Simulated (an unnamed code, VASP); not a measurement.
# Ti24O47 (V_O hop (2.5 A)) in two plane-wave programs, part 2 of 3

One calculation is typed for both programs; each brings its own data sets. How far apart do they land? The unnamed-code run is a path of several images between two structures; VASP solves one of them, and the two are compared there.

VASP 6.6.1 and the unnamed code.

So far: Starting point; the unnamed code: path of images, PBEsol.

### 3. VASP: single point, PBEsol, pair 1

Level of this step: PBEsol, no spin polarisation; plane waves and PAW (Ti_sv, O) (VASP).

The same cell, functional and mesh now go to VASP, with its own data sets.

Lines of VASP's logs that name or quote its potential files are left out.

Input file INCAR:

```
SYSTEM = Ti24O47
PREC = Accurate
ENCUT = 520
EDIFF = 1E-06
NELM = 120
ISMEAR = 0
SIGMA = 0.01
LREAL = Auto
ALGO = Normal
GGA = PS
NELECT = 568
NBANDS = 333
LASPH = .TRUE.
LORBIT = 11
LWAVE = .FALSE.
LCHARG = .FALSE.
ISIF = 2
ISYM = 0
GGA_COMPAT = .FALSE.
EFERMI = MIDGAP
```

Input file POSCAR:

```
Ti24O47
1.0
    7.5375864195      3.7687932097      0.0000000000
   -7.5375864195      7.5375864195      0.0000000000
    0.0000000000      0.0000000000      9.5583074700
Ti O
24 47
Direct
    0.0000648307      0.9997229440      0.9955857248
    0.0126833703      0.2443279450      0.5046240681
    0.3359243299      0.0816538123      0.5017317151
    0.3295157356      0.3285676867      0.9966950216
    0.6663078056      0.1665567195      0.9998015339
    0.6909057768      0.4049488563      0.5078481745
    0.1704872880      0.1627479406      0.2448482650
    0.1674725299      0.4166522932      0.7520368039
    0.4995446098      0.9999387956      0.2475329453
    0.4990999051      0.2494822032      0.7508739411
    0.8315355851      0.0832318594      0.7500945144
    0.8432255340      0.3281316055      0.2481608807
    0.9999839029      0.4997795656      0.9991942088
    0.9871862608      0.7552164601      0.5046122460
    0.3089255018      0.5945449136      0.5077467967
    0.3337792577      0.8328497546      0.9998378374
    0.6703907217      0.6709403672      0.9966157188
    0.6639916796      0.9178787853      0.5017528485
    0.1557513597      0.6718584772      0.2480710113
    0.1677492763      0.9165302104      0.7501169033
    0.5002932137      0.4996664879      0.2302066560
    0.5001747850      0.7502533771      0.7508078206
    0.8319916992      0.5829959471      0.7520761414
    0.8285707987      0.8371752772      0.2447393545
    0.1686778671      0.1638166293      0.4544265827
    0.1648507357      0.4150752632      0.9580088346
    0.4999381044      0.9999145173      0.4579843255
    0.5001231327      0.2492716141      0.9571472804
    0.8337393851      0.0850716172      0.9570560508
    0.8467731771      0.3341121229      0.4596847312
    0.9996853104      0.9998993046      0.2042584428
    0.0023637982      0.2494326736      0.7061069150
    0.3337293744      0.0829973900      0.7060144300
    0.3323674884      0.3310766242      0.2027069129
    0.6625705350      0.1710775300      0.2093336091
    0.6688340785      0.4151940014      0.7108848529
    0.1676735668      0.1641415343      0.0393704640
    0.1794707118      0.4140804266      0.5436528398
    0.4998627488      0.9997722967      0.0442605557
    0.4982620595      0.2539191230      0.5426395851
    0.8337514137      0.0836203127      0.5424836998
    0.8333892288      0.3341467936      0.0462353823
    0.9998981991      0.9998549491      0.7912425943
    0.0002420757      0.2478948250      0.2898375061
    0.3319570122      0.0801157868      0.2913168475
    0.3336245663      0.3331157827      0.7919030669
    0.6666649491      0.1665703843      0.7925318393
    0.6473860104      0.4265517927      0.3191516918
    0.1528361029      0.6652753354      0.4592423935
    0.1657241364      0.9144128659      0.9571385968
    0.4992921859      0.7500854631      0.9572413347
    0.8347472232      0.5844872733      0.9580763152
    0.8309924404      0.8356841279      0.4544566089
    0.9998071001      0.4998655790      0.2109500041
    0.9970763409      0.7502649193      0.7060308555
    0.3308114642      0.5844411931      0.7108182093
    0.3369459655      0.8285561167      0.2093932431
    0.6676450153      0.6683522708      0.2027361022
    0.6656644520      0.9167230661      0.7060983360
    0.1663363571      0.6654373678      0.0461102555
    0.1662290726      0.9157390199      0.5424783641
    0.4998470054      0.4997956627      0.0366051208
    0.5014967820      0.7457046620      0.5427486002
    0.8203142212      0.5854195346      0.5435986461
    0.8317461741      0.8355861301      0.0393759043
    0.9999248212      0.4999246607      0.7926657542
    0.9994175855      0.7520660706      0.2896264855
    0.3535887818      0.5723454114      0.3198493049
    0.3330673587      0.8331838138      0.7926420053
    0.6661409971      0.6666651702      0.7919459615
    0.6674256701      0.9194075240      0.2913942671
```

Input file KPOINTS:

```
Points of the shifted mesh
1
Reciprocal
 0.2500000000  0.2500000000  0.2500000000 1
```

The projector-augmented-wave data sets are Ti_sv and O (PBE family, release 64).

Command:

```console
$ export OMP_NUM_THREADS=3
$ mpirun -np 1 vasp_std
```

Numbers of over 12 decimals in the logs are rounded to 6 here.

Output:

```text
[banner, memory and clock lines left out]
running    1 mpi-ranks, on    1 nodes
[...]
Offloading initialized ...    1 GPUs detected
[...]
|                                                                             |
|               ----> ADVICE to this user running VASP <----                  |
|                                                                             |
|     You enforced a specific xc type in the INCAR file but a different       |
|     [... a line on the potential file left out ...]
|     I HOPE YOU KNOW WHAT YOU ARE DOING!                                     |
|                                                                             |

 LDA part: xc-table for (Slater+PW92), standard interpolation
 POSCAR, INCAR and KPOINTS ok, starting setup
[...]
entering main loop
       N       E                     dE             d eps       ncg     rms          rms(c)
DAV:   1     0.985413098357E+04    0.98541E+04   -0.27490E+05   666   0.201E+03
DAV:   2     0.153091153649E+04   -0.83232E+04   -0.80061E+04   666   0.644E+02
DAV:   3    -0.630050653685E+03   -0.21610E+04   -0.20956E+04   802   0.281E+02
DAV:   4    -0.850320956787E+03   -0.22027E+03   -0.21961E+03   932   0.982E+01
DAV:   5    -0.867616307111E+03   -0.17295E+02   -0.17287E+02  1052   0.216E+01BRMIX: very serious problems
 the old and the new charge density differ
 old charge density:   570.00000 new  568.00000
    0.113E+02
DAV:   6    -0.679751540791E+03    0.18786E+03   -0.13013E+03   935   0.105E+02    0.440E+01
DAV:   7    -0.677400124285E+03    0.23514E+01   -0.19277E+02   956   0.313E+01    0.266E+01
DAV:   8    -0.677430045329E+03   -0.29921E-01   -0.34874E+01   924   0.175E+01    0.111E+01
DAV:   9    -0.676407216505E+03    0.10228E+01   -0.16794E+01   940   0.118E+01    0.470E+00
[...]
DAV:  17    -0.676382221846E+03    0.30518E-06   -0.94485E-05   940   0.255E-02    0.138E-02
DAV:  18    -0.676382224606E+03   -0.27595E-05   -0.24479E-05   868   0.125E-02    0.582E-03
DAV:  19    -0.676382225437E+03   -0.83076E-06   -0.53128E-06   676   0.698E-03
   1 F= -.67638223E+03 E0= -.67638223E+03  d E =0.000000E+00
```

OUTCAR, selected parts (step 3):

```text
 POSITION                                       TOTAL-FORCE (eV/Angst)
 -----------------------------------------------------------------------------------
     -7.53501      7.53574      9.51611        -0.004208     -0.002614      0.007033
     -1.74604      1.88944      4.82335        -0.039414      0.010663     -0.016737
      1.91659      1.88150      4.79571        -0.011581      0.011754      0.000094
      0.00715      3.71848      9.52672        -0.003000      0.017296     -0.005560
      3.76692      3.76661      9.55641         0.004984      0.001025      0.008629
      2.15543      5.65622      4.85417        -0.059412     -0.001619      0.019141
      0.05834      1.86926      2.34034        -0.013221      0.003062      0.010028
     -1.87821      3.77172      7.18820        -0.007187     -0.000507     -0.003519
     -3.77176      9.41981      2.36600        -0.000312     -0.000787      0.012930
      1.88151      3.76150      7.17708         0.008403      0.001695     -0.007022
      5.64040      3.76125      7.16963         0.009442      0.012987     -0.005072
      3.88257      5.65126      2.37200        -0.067877      0.010089      0.024605
      3.77033      7.53586      9.55061         0.000821      0.001645      0.012421
      1.74849      9.41301      4.82324         0.040635     -0.008477     -0.018131
[...]
-----------------------------------------------------------------------------------
    total drift:                               -0.024738      0.012535      0.010769

  FREE ENERGIE OF THE ION-ELECTRON SYSTEM (eV)
  ---------------------------------------------------
  free  energy   TOTEN  =      -676.3822254367 eV

  energy  without entropy=     -676.3822254367  energy(sigma->0) =     -676.38222544

[... 1 further part left out ...]
```

This run has no spin polarisation, so a moment on Ti, if there is one, isn't seen. The cell is charged against a uniform background. The PAW data sets were made with PBE, which is usual practice but a small mismatch for other functionals.

### 4. Side by side

Known differences besides the potentials themselves: fixed occupations in the unnamed code, narrow Gaussian smearing in VASP; the cutoff is 420 eV in the unnamed code and 520 eV in VASP (PREC = Accurate, projectors in real space); the unnamed code makes its cores anew for this functional, VASP keeps those of its PBE data sets. Total energies have different zeros and are not compared.

The largest component of a force difference here is 78 meV/Å. The cell carries a charge of +2 e against a uniform background, so its pressure also hangs on how the neutralising background is counted, and in a defect's cell a gap may be the spacing between its levels.

### 5. The unnamed code: path of images, PBEsol

A single point takes one fixed geometry, so differences don't come from the geometry; what else differs is listed under the comparison.

The unnamed-code run is a path of several images between two structures; VASP solves one of them, and the two are compared there.

This is the run of step 2 again, met here at its other cell.

### 6. VASP: single point, PBEsol, pair 2

The same cell, functional and mesh now go to VASP, with its own data sets.

INCAR is that of step 3.

Input file POSCAR:

```
Ti24O47
1.0
    7.5375864195      3.7687932097      0.0000000000
   -7.5375864195      7.5375864195      0.0000000000
    0.0000000000      0.0000000000      9.5583074700
Ti O
24 47
Direct
    0.9998284155      0.9993742913      0.9962706787
    0.0122129280      0.2444618075      0.5043369880
    0.3359298135      0.0812362162      0.5038062455
    0.3312997726      0.3298307347      0.9962293534
    0.6662912663      0.1664589870      0.9991803988
    0.6898089624      0.4053168344      0.5103509189
    0.1771101861      0.1604896138      0.2426865852
    0.1671171553      0.4165276290      0.7523099694
    0.5022566185      0.9991211599      0.2473811402
    0.4989029367      0.2490202958      0.7514464274
    0.8316855889      0.0827450546      0.7501574962
    0.8545502908      0.3220545055      0.2441794227
    0.9993236562      0.4997390133      0.9987521849
    0.9858632024      0.7558511902      0.5064901935
    0.3062916790      0.5962468289      0.5095708644
    0.3336702042      0.8329714116      0.0001483526
    0.6695837437      0.6699497760      0.9971042991
    0.6634680814      0.9176015524      0.5018391609
    0.1568661285      0.6704416664      0.2482667572
    0.1672319577      0.9164258887      0.7510911343
    0.4864695137      0.5063878260      0.2313696234
    0.5001105734      0.7504578192      0.7513245439
    0.8319375705      0.5834930558      0.7528498139
    0.8304604398      0.8359986848      0.2447095375
    0.1706975233      0.1655007669      0.4548665141
    0.1649944599      0.4150482430      0.9570839847
    0.4972276878      0.9964514724      0.4582694179
    0.5015376439      0.2505380673      0.9576158780
    0.8333035250      0.0837353362      0.9572927036
    0.8446439367      0.3339401403      0.4496789849
    0.0022175091      0.9988058069      0.2044354616
    0.0015377159      0.2498492968      0.7043968842
    0.3332960792      0.0825512260      0.7077622290
    0.3290614787      0.3332426580      0.2009623572
    0.6633179007      0.1723863486      0.2089143927
    0.6666630033      0.4158827276      0.7123188934
    0.1708675158      0.1627907925      0.0386174018
    0.1773854289      0.4153874763      0.5420487902
    0.4997205282      0.0000838022      0.0443015671
    0.5027012347      0.2495934236      0.5453215453
    0.8331069103      0.0842910844      0.5417539681
    0.8367599807      0.3321309405      0.0425480140
    0.0003171661      0.0010354331      0.7914961957
    0.0051627490      0.2439045557      0.2860258480
    0.3364867557      0.0818430417      0.2924087773
    0.3325540202      0.3323834086      0.7907243017
    0.6670242153      0.1662092608      0.7927672366
    0.6176523546      0.4418074719      0.3417216919
    0.1534536303      0.6692004203      0.4633199982
    0.1652413117      0.9135565794      0.9572641421
    0.4996807276      0.7512466659      0.9570047865
    0.8339316659      0.5839588106      0.9595393357
    0.8287070050      0.8344154636      0.4551211617
    0.9962577765      0.4993470664      0.2103486424
    0.9955028045      0.7517561570      0.7085821440
    0.3287903044      0.5848977495      0.7112011223
    0.3357769794      0.8298339351      0.2092034606
    0.6609776290      0.6714438440      0.2020508344
    0.6656165145      0.9165619623      0.7056619617
    0.1665494227      0.6650144208      0.0470172153
    0.1642944126      0.9169215381      0.5435831622
    0.4986160190      0.5006271402      0.0355918661
    0.5018750640      0.7440048252      0.5421358348
    0.8269231449      0.5841605551      0.5470671472
    0.8334078024      0.8345320350      0.0397093315
    0.9994062644      0.4999059987      0.7928182917
    0.9968636291      0.7498627570      0.2918838935
    0.3365440685      0.5787681570      0.3134031845
    0.3329699801      0.8330873638      0.7923695721
    0.6653902705      0.6665605390      0.7921708968
    0.6705173759      0.9217883922      0.2913576497
```

KPOINTS is that of step 3.

Output:

```text
[banner, memory and clock lines left out]
running    1 mpi-ranks, on    1 nodes
[...]
Offloading initialized ...    1 GPUs detected
[...]
[... a notice as in an earlier step ...]

 LDA part: xc-table for (Slater+PW92), standard interpolation
 POSCAR, INCAR and KPOINTS ok, starting setup
[...]
entering main loop
       N       E                     dE             d eps       ncg     rms          rms(c)
DAV:   1     0.986241043664E+04    0.98624E+04   -0.27495E+05   666   0.201E+03
DAV:   2     0.153133049088E+04   -0.83311E+04   -0.80120E+04   666   0.644E+02
DAV:   3    -0.624093639629E+03   -0.21554E+04   -0.20913E+04   794   0.281E+02
DAV:   4    -0.849195647744E+03   -0.22510E+03   -0.22442E+03   940   0.973E+01
DAV:   5    -0.867074636975E+03   -0.17879E+02   -0.17870E+02  1060   0.228E+01BRMIX: very serious problems
 the old and the new charge density differ
 old charge density:   570.00000 new  568.00000
    0.113E+02
DAV:   6    -0.679582558959E+03    0.18749E+03   -0.13026E+03   935   0.106E+02    0.442E+01
DAV:   7    -0.677353725695E+03    0.22288E+01   -0.19147E+02   956   0.312E+01    0.268E+01
DAV:   8    -0.677439945961E+03   -0.86220E-01   -0.34530E+01   932   0.175E+01    0.111E+01
DAV:   9    -0.676374885789E+03    0.10651E+01   -0.16752E+01   940   0.118E+01    0.465E+00
[...]
DAV:  18    -0.676350261428E+03   -0.55304E-05   -0.42456E-05   892   0.146E-02    0.647E-03
DAV:  19    -0.676350262677E+03   -0.12497E-05   -0.78507E-06   748   0.853E-03    0.507E-03
DAV:  20    -0.676350263519E+03   -0.84120E-06   -0.18897E-06   484   0.450E-03
   1 F= -.67635026E+03 E0= -.67635026E+03  d E =0.000000E+00
```

From OUTCAR (step 6):

```text
 POSITION                                       TOTAL-FORCE (eV/Angst)
 -----------------------------------------------------------------------------------
      0.00342     11.30102      9.52266        -0.006700      0.001180     -0.002336
     -1.75060      1.88868      4.82061        -0.040570      0.008658     -0.028989
      1.91978      1.87838      4.81553        -0.011546      0.001843     -0.014998
      0.01107      3.73473      9.52227        -0.002169     -0.002725     -0.013248
      3.76753      3.76581      9.55047         0.001082     -0.000072      0.013755
      2.14438      5.65486      4.87809        -0.028690     -0.000365      0.031978
      0.12528      1.87720      2.31967        -0.034882     -0.001340      0.029909
     -1.87995      3.76944      7.19081        -0.003859      0.002572      0.001957
     -3.74516      9.42386      2.36455         0.005014      0.003238      0.034209
      1.88351      3.75727      7.18256         0.007417     -0.013854      0.002481
      5.64520      3.75815      7.17024         0.015284      0.008828     -0.004560
      4.01373      5.64814      2.33394        -0.134133     -0.002678      0.032154
      3.76566      7.53307      9.54638        -0.003715     -0.010423      0.002088
      1.73374      9.41281      4.84119         0.041717     -0.006434     -0.040803
[...]
-----------------------------------------------------------------------------------
    total drift:                                0.005588      0.004333      0.002121

  FREE ENERGIE OF THE ION-ELECTRON SYSTEM (eV)
  ---------------------------------------------------
  free  energy   TOTEN  =      -676.3502635186 eV

  energy  without entropy=     -676.3502635186  energy(sigma->0) =     -676.35026352

[... 1 part as in an earlier step ...]
```

The run ends at a pressure of -1.24 GPa, with forces up to 0.14 eV/Å.

### 7. Differences

Forces on 7 of the 71 atoms, those with the largest forces and the largest differences (eV/Å; atoms numbered as in POSCAR):

| atom | unnamed code x, y, z | VASP x, y, z |
| --- | --- | --- |
| Ti12 | -0.031, -0.007, 0.020 | -0.134, -0.003, 0.032 |
| Ti15 | 0.008, -0.002, 0.003 | 0.096, -0.006, 0.006 |
| Ti19 | 0.015, 0.000, 0.000 | 0.071, -0.006, 0.027 |
| O44 | 0.015, 0.000, 0.004 | 0.099, -0.002, 0.009 |
| O48 | 0.037, -0.012, -0.010 | 0.068, -0.015, -0.031 |
| O49 | 0.000, 0.002, -0.008 | -0.085, 0.000, -0.013 |
| O67 | -0.021, 0.001, 0.007 | -0.059, 0.001, 0.005 |

The forces differ by 20 meV/Å r.m.s., which is 85.2 % of the r.m.s. force of 0.023 eV/Å (both taken over all components). The cell carries a charge of +2 e against a uniform background, so its pressure also hangs on how the neutralising background is counted, and in a defect's cell a gap may be the spacing between its levels.

### 8. The unnamed code: path of images, PBEsol

With cell and atoms fixed, the geometry can't cause a difference; cores, projectors, grids and the points listed under the comparison can.

The unnamed-code run is a path of several images between two structures; VASP solves one of them, and the two are compared there.

This is the run of step 2 again, met here at its other cell.

(Part 2 of 3 ends here.)

[Lines on the potential files, build, host, timing and source positions are cut from VASP's logs without a mark.]

[Logs are printed without paths, hosts, clocks, repeated set-up lines and the standing remarks that a program may print on its own settings, such as how far it seeks lower states.]

[Hosts, paths, dates, database ids (printed as entryN), source tags and the programs' standing remarks are cut or masked in the printed files.]

[VASP runs that did not converge can be left out without a line of their own.]
